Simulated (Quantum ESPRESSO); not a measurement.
**BaO under changes of volume**

One of the cells (20.797 Å³/atom); the others are scaled copies at fixed shape and fractional positions:

```xyz
2
Lattice="0.0000 2.7500 2.7500 2.7500 0.0000 2.7500 2.7500 2.7500 0.0000" Properties=species:S:1:pos:R:3 pbc="T T T"
Ba    0.0000    0.0000    0.0000
O     2.7500    2.7500    2.7500
```

```yaml
Program: Quantum ESPRESSO 7.5
Functional: LDA
Potentials_or_basis: PseudoDojo 0.4.1 SR LDA standard
Cutoff: 1143 eV
Density_cutoff: 4572 eV
k_mesh: 8 × 8 × 8
Occupations: fermi-dirac, width 0.05 eV
Spin: no spin polarisation
```

```tsv
volume (Å³/atom)	energy over the lowest point (meV/atom)	pressure (GPa)	gap on the mesh (eV)
19.549	6.86	3.3	1.54
19.965	0.97	1.3	1.64
20.381	0.00	-0.5	1.72
20.797	?	?	?
21.213	10.77	-3.5	1.87
21.629	21.59	-4.8	1.94
22.045	35.52	-5.9	2.00
```

Problem. What does the run at 20.797 Å³/atom give?

Solution. Energy over the lowest point 3.43 meV/atom; pressure -2.1 GPa; gap on the mesh 1.80 eV.

Worked out: A Birch-Murnaghan fit of order 3 (a polynomial in V^(-2/3)) to the other rows has its minimum at 20.26 Å³/atom with B0 = V·E''(V) = 85 GPa and B' = 4.6. It gives 3.43 meV/atom at 20.797 Å³/atom, against the run's 3.43, and -dE/dV = -2.1 GPa, against -2.1. A parabola through the other rows of the gap, of slope 3.78 eV per unit of ln V (its deformation potential) there, gives 1.80 eV, against the run's 1.80.

Energies are extrapolated to zero smearing.

Caveats: this release of the barium file is off; spin-orbit coupling is left out, which moves the levels of the heavy elements.

A mesh can miss the band edges.

Run times: 7 timed runs behind this (LDA single point; inputs of 2 atoms) needed 27 to 30 s of wall time each (median 30 s), on one thread of Arm Neoverse V1. Launch command: `OMP_NUM_THREADS=1 pw.x -in pw.in > pw.out`. The hosts were shared with other jobs, which can slow a run.
